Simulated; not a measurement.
**One structure, 4 elements: TlF, TlCl, TlBr, TlI**

Plane-wave DFT with scalar-relativistic PAW potentials, cutoff 500 eV, Γ-centred meshes chosen by cell and gap, Gaussian smearing with energies taken to zero width. Every cell was relaxed (cell and atoms) in a run of its own, within the symmetry of its start. Functional: r2SCAN.

All members share space group Pm-3m and the same sites; only the element on one set of sites changes (F, Cl, Br, I). Members needn't be the stable form of their composition. Energies over the elements, where given, are against the elements' standard states in the same functional (H₂, N₂, O₂ and halogens uncorrected, Hg as a solid). The first member:

Space group Pm-3m (No. 221). a = 3.360 Å, b = 3.360 Å, c = 3.360 Å, α = 90.00°, β = 90.00°, γ = 90.00°
```tsv
atom	site	symmetry	x	y	z
Tl	1a	m-3m	0.0000	0.0000	0.0000
F	1b	m-3m	0.5000	0.5000	0.5000
```

Task: How do size, gap and binding change down the group?

Result:
```csv
compound,V (Å³/atom),a (Å),gap on mesh (eV),energy over elements (eV/atom)
TlF,18.96,3.360,1.72,-1.773
TlCl,28.25,3.837,2.50,-1.176
TlBr,31.91,3.996,2.33,-0.971
TlI,38.21,4.244,2.07,-0.736
```

Over the series the volume grows at each step down the group; the gap has no steady trend; binding against the elements weakens. Less electronegative, larger anions gain less from charge transfer and lattice energy, in line with the weaker binding.

Spin-orbit coupling is left out, which matters for the bands of heavy elements. For Tl, Pb and Bi spin-orbit coupling shifts energies too.

Cost: 9 timed runs behind this (inputs of 2 to 4 atoms) needed 6.2 to 41 s of wall time each (median 19 s), on one thread of various AMD EPYC and Intel Xeon processors (where recorded). Some hosts were shared with other jobs. The program was a development build.
